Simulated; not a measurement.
# TiSi2: the effect of target pressure

The system is TiSi2.

```
Ti Si
1.0
    -1.47287    1.71213    4.21208
     1.47287   -1.71213    4.21208
     1.47287    1.71213   -4.21208
Ti Si
1 2
Cartesian
  0.0000 0.0000 0.0000
  0.0000 0.0000 5.6448
  0.0000 0.0000 2.7793
```

The cell comes from a database or a generator and needn't be the stable form of this composition.

Alike in all runs:

* Program: an electronic-structure code
* Task: relaxation of cell and atoms
* Functional: PBEsol
* Potentials or basis: built-in PAW
* Cutoff: 420 eV (not typed: the program's choice for these potentials)
* k mesh: 12 × 12 × 12
* Occupations: fermi-dirac, width 0.05 eV
* Spin: no spin polarisation

Each run relaxes the cell or the atoms first.

Problem. One run gave: relaxed volume 13.01 Å³/atom. Which target pressure did it use?
A. 30 GPa
B. 10 GPa
C. 20 GPa
D. 2 GPa
E. 5 GPa

Solution. B.

```csv
target pressure,relaxed volume (Å³/atom)
0 GPa,13.81
2 GPa,13.63
5 GPa,13.38
10 GPa,13.01
20 GPa,12.40
30 GPa,11.90
```

Caveats: the plane-wave basis is chosen anew once the cell has moved, so the energies of steps on either side of that aren't comparable; the PAW data sets come from PBE, with cores solved anew for the run's functional, which leaves a small shift of forces and pressure; the volume moved by over 15 % (some runs).

Time and hardware: 6 timed runs behind this (PBEsol cell relaxation; inputs of 3 atoms) took 50 to 85 s of wall time each (median 67 s), on 2 threads of Intel Xeon at 2.5 GHz (Skylake/Cascade Lake). Launch command: `dft run input.yaml --threads 2 --pin off --max-ram 5632MiB --backend cpu --events-out ev --progress --plain --runs-dir out`. The hosts were shared with other jobs. The program was a development build.
